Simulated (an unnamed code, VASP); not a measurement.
**Two plane-wave programs on CuO**

```
CELL_PARAMETERS angstrom
0.00000 2.11747 2.11747
2.11747 0.00000 2.11747
2.11747 2.11747 0.00000
ATOMIC_POSITIONS crystal
Cu 0.00000 0.00000 0.00000
O 0.50000 0.50000 0.50000
```

Alike in both runs: task single point; functional PBE; k mesh 18 × 18 × 18; occupations gaussian, width 0.1 eV; no spin polarisation.

|  | VASP | unnamed code |
| --- | --- | --- |
| version | VASP 6.6.1 | unnamed code |
| potentials or method | VASP PAW PBE potentials, release 64 (Cu, O) | scalar-relativistic, plane waves, PAW |
| plane-wave cutoff (eV) | 520 | 420 |
| valence electrons in the cell | 17 | 25 |

VASP gave:

* gap on the k mesh at the Fermi level (eV): none
* pressure (GPa): 1.5

Q: Which values does the unnamed code return?

A: gap on the k mesh at the Fermi level (eV): none; pressure (GPa): 1.2.

A gap of «none» marks a metal or a gap that the smearing closes. The two sets of potentials don't hold the same shells in valence.

Caveats: an odd number of electrons without spin polarisation forces a metal; a magnetic or distorted state may lie lower; the run has no spin polarisation; semilocal functionals often make such compounds metallic where correlation or magnetic order opens a gap, which also shifts bond lengths.

Cost of the runs:

|  | VASP | unnamed code |
| --- | --- | --- |
| wall time | not given | 11 s |
| run on | 1 core | 1 thread |
| processor | Intel Xeon Platinum 8488C (Sapphire Rapids) | not recorded |
| launch command | `mpirun -np 1 vasp_std > vasp.out` | `dft run input.yaml --threads 1 --pin off --max-ram 2560MiB --backend cpu --events-out ev --progress --plain --runs-dir out` |

Each time is that of a single run on a shared host, so it is rough. A run may also have computed things that aren't shown. The unnamed code was a development build.
